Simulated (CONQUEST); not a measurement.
Cu2O (Cuprite):

```
Cu O
1.0
     4.26000    0.00000    0.00000
     0.00000    4.26000    0.00000
     0.00000    0.00000    4.26000
Cu O
4 2
Cartesian
  3.1950 1.0650 1.0650
  1.0650 3.1950 1.0650
  3.1950 3.1950 3.1950
  1.0650 1.0650 3.1950
  2.1300 2.1300 2.1300
  0.0000 0.0000 0.0000
```

- Program: CONQUEST 1.3
- Task: single point
- Functional: PBE
- Potentials or basis: PseudoDojo NC PBE, DZP, grid cutoff 150 Ha
- k mesh: 5 × 5 × 5
- Occupations: fermi-dirac, width 0.05 eV
- Spin: no spin polarisation

On this cell: pressure 5.3 GPa; largest force zero by symmetry; band gap on the k mesh 0.52 eV, direct.

The same run follows on a disturbed copy (atoms moved at random, drawn with an rms of 0.05 Å):

```xyz
6
Lattice="4.2600 0.0000 0.0000 0.0000 4.2600 0.0000 0.0000 0.0000 4.2600" Properties=species:S:1:pos:R:3 pbc="T T T"
Cu    3.1569    1.0158    1.0686
Cu    1.0081    3.1773    1.0654
Cu    3.2195    3.2143    3.2189
Cu    1.0591    1.0856    3.1725
O     2.1498    2.1641    2.1438
O     4.2586    0.0107    0.0054
```

Problem. What does the disturbed cell give?

Solution. The energy moves by +5.1 meV/atom; pressure 5.4 GPa; largest force 0.626 eV/Å; band gap on the k mesh 0.52 eV, direct.

Forces in eV/Å, atoms in the order of the input:
```
Cu  -0.214  0.407  0.298
Cu   0.453 -0.265  0.341
Cu  -0.283 -0.261 -0.307
Cu  -0.064 -0.060  0.145
O   -0.134 -0.130 -0.316
O    0.260  0.330 -0.152
```

Stress tensor (GPa, compression positive):
```
5.40 0.30 0.78
0.30 5.45 0.69
0.78 0.69 5.43
```

Caveats: an odd mesh through Γ misses points on the zone boundary, where band edges often lie; the basis of atomic orbitals isn't converged, which shifts pressures, moduli and gaps.

Time and hardware: of two timed runs behind this (PBE single point), the shorter took 2.2 min of wall time and the longer 3 min, on one thread of Intel Xeon Platinum 8259CL (Skylake/Cascade Lake). Launch command: `Conquest`. The hosts were shared with other jobs, which can slow a run.
